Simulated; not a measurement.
**MoPt under changes of volume**

One of the cells (15.605 Å³/atom); the others are scaled copies at fixed shape and fractional positions:

```
Pt Mo
1.0
     2.82147    0.00000    0.00000
    -1.41074    2.44347    0.00000
     0.00000    0.00000    4.52709
Pt Mo
1 1
Cartesian
  0.0000 1.6290 2.2635
  1.4107 0.8145 0.0000
```

The cell comes from a database or a generator and needn't be the stable form of this composition.

- Program: an electronic-structure code
- Functional: PBEsol
- Potentials or basis: built-in PAW
- Cutoff: 420 eV (not typed: the program's choice for these potentials)
- k mesh: 11 × 11 × 6
- Occupations: fermi-dirac, width 0.05 eV
- Spin: no spin polarisation

```tsv
volume (Å³/atom)	energy over the lowest point (meV/atom)	pressure (GPa)
14.669	6.25	6.6
14.981	0.00	0.0
15.293	5.75	-5.8
15.605	?	?
15.917	47.93	-15.4
16.230	82.08	-19.5
16.542	123.58	-23.0
```

Task: What does the run at 15.605 Å³/atom give?

Result: Energy over the lowest point 22.13 meV/atom; pressure -10.9 GPa.

Worked out: A Birch-Murnaghan fit of order 3 (a polynomial in V^(-2/3)) to the other rows has its minimum at 14.98 Å³/atom with B0 = V·E''(V) = 296 GPa and B' = 4.9 at fixed shape and positions, which overstates the stiffness. It gives 22.13 meV/atom at 15.605 Å³/atom, against the run's 22.13, and -dE/dV = -10.9 GPa, against -10.9.

Energies are extrapolated to zero smearing.

Caveats: the PAW data sets come from PBE, with cores solved anew for the run's functional, which leaves a small shift of forces and pressure.

Cost: 7 timed runs behind this (PBEsol single point; inputs of 2 atoms) needed 1.5 to 2.7 s of wall time each (median 1.9 s), on 2 threads of Arm Neoverse V2. Launch command: `dft run input.yaml --threads 2 --pin off --max-ram 5632MiB --backend cpu --events-out ev --progress --plain --runs-dir out`. The hosts were shared with other jobs. The program was a development build.
